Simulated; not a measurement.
Superlattices of relaxed bulk Al (Im-3m, not its usual structure, 16.58 Å³/atom, gap on the mesh 0.00 eV) and Ti in the same structure; m/n counts planes of the exchanged element, first for Al. Cell and atoms are relaxed, and the formation energy counts from both relaxed end members.

These are results of DFT PBEsol, scalar-relativistic, plane waves, PAW, not measurements.

Plane waves to 420 eV, a k mesh through Γ of 12×12×4 on the computed 6-atom cell and Gaussian smearing (0.10 eV); no spin polarisation.

Start (5/1 along [001]):

```
Al Ti
1.0
     3.21246    0.00000    0.00000
     0.00000    3.21246    0.00000
     0.00000    0.00000    9.63738
Al Ti
5 1
Direct
  0.00000 0.00000 0.00000
  0.50000 0.50000 0.16667
  0.00000 0.00000 0.33333
  0.50000 0.50000 0.50000
  0.00000 0.00000 0.66667
  0.50000 0.50000 0.83333
```

Problem. Relax it.

Solution. The free energy falls by 79 meV/atom.

```
formation energy (meV/atom) : -209.4
volume (Å³/atom)            : 16.29
gap on the mesh (eV)        : 0
```

Relaxed structure:
```xyz
6
Lattice="3.4252 0.0000 0.0000 0.0000 3.4252 0.0000 0.0000 0.0000 8.3309" Properties=species:S:1:pos:R:3 pbc="T T T"
Al    0.0000    0.0000   -0.0211
Al    1.7126    1.7126    1.3831
Al    0.0000    0.0000    2.7770
Al    1.7126    1.7126    4.1708
Al    0.0000    0.0000    5.5750
Ti    1.7126    1.7126    6.9424
```

Spin polarisation was left out, and a magnetic state may lie lower.

Small energy differences in metals hang on the k mesh (about 10 mJ/m² or 1 to 2 meV/atom on the mesh of the relaxation).

Time: 51 s on 2 threads of Arm Neoverse V2, with other jobs on the host, peak memory 0.46 GiB.